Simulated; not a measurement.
# Polymorphs of C

All numbers below come from DFT PBEsol, scalar-relativistic, plane waves, PAW. All cells share a 420 eV cutoff and Γ-centred k meshes spaced at most 0.3 Å⁻¹ (0.19 for metals, 2π included).

Temperature and zero-point effects are left out. Larger cells and other orderings weren't all tried, so the list isn't exhaustive. For metals, differences of a few meV/atom aren't resolved. No dispersion correction is applied, so the spacing between layers, chains or molecules is poorly fixed, and with it the volume and density (C R-3m, C P6_3/mmc, C Fmmm, C P-3m1, C P6/mmm). No run is spin-polarised.

| # | started from | space group | atoms | V (Å³/atom) | ΔE (meV/atom) | gap on mesh (eV) | rattle test |
| --- | --- | --- | --- | --- | --- | --- | --- |
| 1 | database cell | R-3m (No. 166) | 2 | 9.5 | 0 | 0.89 | - |
| 2 | database cell | P6_3/mmc (No. 194) | 4 | 9.6 | 1 | 0.00 | - |
| 3 | database cell | Fmmm (No. 69) | 2 | 9.7 | 1 | 0.71 | returns |
| 4 | database cell | R-3m (No. 166) | 8 | 11.8 | 2 | 0.01 | - |
| 5 | database cell | R-3m (No. 166) | 4 | 10.0 | 2 | 0.08 | - |
| 6 | database cell | P6_3/mmc (No. 194) | 12 | 12.8 | 2 | 0.00 | - |
| 7 | database cell | R-3m (No. 166) | 4 | 14.4 | 2 | 0.00 | - |
| 8 | database cell | P-3m1 (No. 164) | 4 | 31.6 | 2 | 0.00 | - |
| 9 | database cell | P6/mmm (No. 191) | 2 | 22.3 | 4 | 0.00 | - |
| 10 | database cell | Fd-3m (No. 227) | 2 | 5.6 | 23 | 4.07 | - |
| 11 | database cell | P6_3/mmc (No. 194) | 16 | 5.6 | 27 | 4.32 | - |
| 12 | database cell | R-3m (No. 166) | 10 | 5.6 | 30 | 4.38 | - |
| 13 | database cell | P6_3/mmc (No. 194) | 8 | 5.6 | 32 | 4.44 | - |
| 14 | database cell | P6_3/mmc (No. 194) | 4 | 5.6 | 47 | 3.05 | - |
| 15 | database cell | Im-3m (No. 229) | 8 | 7.1 | 702 | 3.02 | - |
| 16 | a rattled cell | I4_1/amd (No. 141) | 8 | 7.5 | 809 | 3.15 | - |
| 17 | trigonal selenium type, changed | P6/mmm (No. 191) | 1 | 19.4 | 1090 | 0.00 | - |
| 18 | alpha-boron type, changed | R-3m (No. 166) | 12 | 13.0 | 1572 | 0.00 | - |
| 19 | indium (bct) type, changed | I4/mmm (No. 139) | 1 | 8.7 | 2564 | 0.00 | - |
| 20 | simple cubic type | Pm-3m (No. 221) | 1 | 5.5 | 2592 | 0.00 | - |
| 21 | simple hexagonal type | P6/mmm (No. 191) | 1 | 5.5 | 2769 | 0.00 | - |
| 22 | samarium (9R) type, changed | R-3m (No. 166) | 3 | 6.4 | 2837 | 0.00 | - |
| 23 | bcc type | Im-3m (No. 229) | 1 | 6.4 | 4228 | 0.00 | falls lower |
| 24 | beta-tungsten (A15) type | Pm-3n (No. 223) | 8 | 7.0 | 4457 | 0.00 | - |

1 further structure lies higher and isn't listed.

The first two are tied within the noise. The first: Space group R-3m (No. 166), trigonal, a = 2.459 Å, c = 10.880 Å. C has 3 C at 1.42 Å.

Space group R-3m:H (No. 166). a = 2.459 Å, b = 2.459 Å, c = 10.880 Å, α = 90.00°, β = 90.00°, γ = 120.00°
```
atom  site  symmetry       x       y       z
   C    6c        3m  0.6667  0.3333  0.6667
```

The second: Space group P6_3/mmc (No. 194), hexagonal, a = 2.459 Å, c = 7.307 Å. Around C on Wyckoff site b (2 atoms of the primitive cell) lie 3 C at 1.42 Å; around C on Wyckoff site c (2 atoms of the primitive cell) lie 3 C at 1.42 Å.

Run times: 45 of the runs behind this (PBEsol cell relaxation) needed 1.2 s to 9.2 min of wall time each (median 37 s), on 1 to 4 threads of various Arm Neoverse and Intel Xeon processors (where recorded). Some hosts were shared with other jobs. The program was a development build.
